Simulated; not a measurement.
# Ca$_{2}$AsI: a sublattice moved along a line

These are results of DFT r2SCAN, scalar-relativistic, plane waves, PAW, not measurements. Settings: plane waves to 500 eV, k-mesh 6×6×6 (Γ-centred), Gaussian smearing 0.05 eV. Spin–orbit coupling is left out, which matters for the heavy elements here. No spin polarisation. Energies are free energies at this smearing, counted from the undisturbed cell; pressure is positive in compression.

Zero of the scan (as given, not relaxed at this level; it stands at -0.2 GPa, and it needn't be the usual structure):

```
CELL_PARAMETERS angstrom
2.19850 1.26930 7.43000
-2.19850 1.26930 7.43000
0.00000 -2.53861 7.43000
ATOMIC_POSITIONS crystal
Ca 0.23130 0.23130 0.23130
Ca 0.76870 0.76870 0.76870
As 0.50000 0.50000 0.50000
I 0.00000 0.00000 0.00000
```

Every As atom is moved by x along the Cartesian unit vector (0.000, 0.000, 1.000); the cell and all other atoms stay fixed.

```csv
x (Å),ΔE (meV/cell),force along x on the moved atoms (eV/Å),pressure (GPa),gap on the mesh (eV)
-0.5000,647.3,2.48,1.1,1.91
-0.2500,167.0,1.32,0.2,1.90
0.0000,0.0,0.00,-0.2,1.88
0.0625,10.5,?,-0.1,?
0.1250,42.1,-0.67,-0.1,1.89
0.1875,94.3,-1.00,0.0,1.89
0.3125,259.4,-1.63,0.3,1.90
0.3750,370.8,?,0.6,?
0.4375,500.5,-2.21,0.8,1.91
```

By symmetry 0.5000 repeats -0.5000, -0.3750 repeats 0.3750, 0.2500 repeats -0.2500, -0.1250 repeats 0.1250 in energy, with the opposite slope along the path.

Give the withheld values.

force along x on the moved atoms (eV/Å) at x (Å) = 0.0625: -0.34; gap on the mesh (eV) at x (Å) = 0.0625: 1.88; force along x on the moved atoms (eV/Å) at x (Å) = 0.3750: -1.93; gap on the mesh (eV) at x (Å) = 0.3750: 1.91.

Cost: 9 of the runs behind this (r2SCAN single point; inputs of 4 atoms) took 16 to 35 s of wall time each (median 25 s), on one thread of Arm Neoverse V2. Launch command: `dft run input.yaml --threads 1 --pin off --max-ram 2560MiB --backend cpu --events-out ev --progress --plain --runs-dir out`. The hosts were shared, and the program was a development build.
